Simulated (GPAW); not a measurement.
# Al2O3 in GPAW: the effect of functional

Al2O3:

```
Al O
1.0
     2.39880    1.38495    4.46271
    -2.39880    1.38495    4.46271
     0.00000   -2.76990    4.46271
Al O
4 6
Cartesian
  0.0000 0.0000 9.2806
  0.0000 0.0000 4.1075
  0.0000 0.0000 6.6941
  0.0000 0.0000 0.0000
  -0.6910 -1.2973 5.4640
  -1.4690 -0.0502 7.9241
  0.7780 -1.2471 7.9241
  -0.7780 1.2471 5.4640
  1.4690 0.0502 5.4640
  0.6910 1.2973 7.9241
```

Measurements of this composition are mostly on another form, of space group No. 167.

Alike in all runs:

| Item | Value |
| --- | --- |
| Program | GPAW 26.7.0 |
| Task | band structure |
| Cutoff | 800 eV |
| Basis | pw |
| k mesh | 5 × 5 × 5 |
| Occupations | fermi-dirac, width 0.05 eV |
| Spin | no spin polarisation |

```tsv
functional	potentials or basis	gap on the mesh (eV)	pressure (GPa)	largest force (eV/Å)
LDA	the program's PAW data sets (release 1.2.1) made for this functional	5.99	-1.4	0.08
PBE	GPAW PAW data sets (gpaw-data 1.2.1)	?	?	?
PBEsol	PAW data sets generated in the run's folder for this functional	5.97	5.3	0.25
```

Question: What does the run with functional PBE give?

Answer: gap on the mesh 6.09 eV; pressure 10.4 GPa; largest force 0.34 eV/Å.

Wall times with 10 atoms in the input: LDA band structure, 6.5 min; PBE band structure, 6.6 min; PBEsol band structure, 6.8 min. They ran on one thread of Arm Neoverse V1. The times give a sense of scale, and aren't a controlled comparison. The hosts were shared with other jobs.
